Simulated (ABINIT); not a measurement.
Runs of ABINIT 10.8.3 (patched build) on LuAs. The structure is cubic, space group Fm-3m (No. 225). Conventional cell: a = 5.676 Å, b = 5.676 Å, c = 5.676 Å, α = 90.00°, β = 90.00°, γ = 90.00°. Lu (site symmetry m-3m) has 6 As at 2.84 Å as nearest neighbours. Around As (site symmetry m-3m) lie 6 Lu at 2.84 Å. The cell is a database's computed one.

| task | level | potentials or basis | cell | k mesh | cutoff (eV) | fine-grid cutoff | cell freedom (optcell) | optimiser (ionmov) | cutoff smearing ecutsm (Ha) | force stop (Ha/bohr) | gap on the mesh (eV) | pressure (GPa) |
| --- | --- | --- | --- | --- | --- | --- | --- | --- | --- | --- | --- | --- |
| single point | LDA | JTH PAW LDA v2.0 | cell relaxed | 6 × 6 × 6 | 626 | 1224.51 eV | - | - | - | - | none | -0.3 |
| relaxation of cell and atoms | LDA | JTH PAW LDA v2.0 | relaxed | 6 × 6 × 6 | 626 | 1224.51 eV | 2 | 2 | 0.5 | 2e-05 | none | 0.0 |
| single point | PBEsol | PseudoDojo NC SR PBEsol v0.4.1 standard | as given | 6 × 6 × 6 | 1252 | - | - | - | - | - | none | -3.3 |
| phonon dispersion | LDA | JTH PAW LDA v2.0 | cell relaxed at zero pressure by an earlier run | 4 × 4 × 4, with 4 shifts | 626 | 1224.51 eV | - | - | 0.5 | - | - | (a) |

Alike in all rows: no spin polarisation; smearing fermi-dirac 0.05 eV.

**Question.** Fill in the values left out.

**Answer.** (a) 0.5.

Caveats: the mesh is coarse for a metal's response (some runs).

A k mesh can miss the band edges, and the runs leave out spin-orbit coupling on As, Lu.

A gap of «none» marks a metal or a gap under the smearing width.

Timing: 4 timed runs behind this took 36 s to 7.1 min of wall time each, on 1 to 4 threads or MPI ranks of various AMD EPYC and Arm Neoverse processors. Among them: LDA cell relaxation, 36 s on 4 MPI ranks; LDA single point, 48 s on one thread; PBEsol single point, 2.8 min on one thread. The times give a sense of scale, and aren't a controlled comparison. The hosts were shared with other jobs, which can slow a run.
